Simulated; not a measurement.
**AlBO3, a database entry at a rescaled volume**

```
CELL_PARAMETERS angstrom
4.52096 0.00000 0.00000
-2.26048 3.91526 0.00000
-2.26048 1.30509 4.64033
ATOMIC_POSITIONS crystal
Al 0.00000 0.00000 0.00000
Al 0.50000 0.50000 0.50000
B 0.25000 0.75000 0.75000
B 0.75000 0.25000 0.25000
O 0.94093 0.75000 0.75000
O 0.25000 0.44093 0.75000
O 0.55907 0.05907 0.75000
O 0.05907 0.25000 0.25000
O 0.75000 0.55907 0.25000
O 0.44093 0.94093 0.25000
```

Single point with PBE, no spin polarisation. Cutoff 420 eV, PAW datasets, 7×7×7 Γ-centred k mesh, fermi-dirac filling (width 0.1 eV).

- Formation energy: -2.68 eV an atom against the elements' usual phases (free molecules for gases, crystals otherwise, with no correction for O₂ or N₂), so it is bound against them; other compounds may still compete. Relaxing would lower it.
- Electronic structure: The gap is 5.78 eV, indirect (the least direct gap found is 5.87 eV). A semilocal functional usually gives too small a gap.
- Band edges: Within 0.7 eV of the edges, the states project mainly on O p (96 %) below the gap and on B p (66 %) and O p (14 %) above it.
- Charges: Bader charges in e: Al +2.56, B +2.35, O -1.64. In the mean Al gives up most and O takes most.

Origin: a database entry at a rescaled volume.

The run behind this (10 atoms in its input) needed 77 s of wall time on one thread (processor not recorded). The program was a development build.
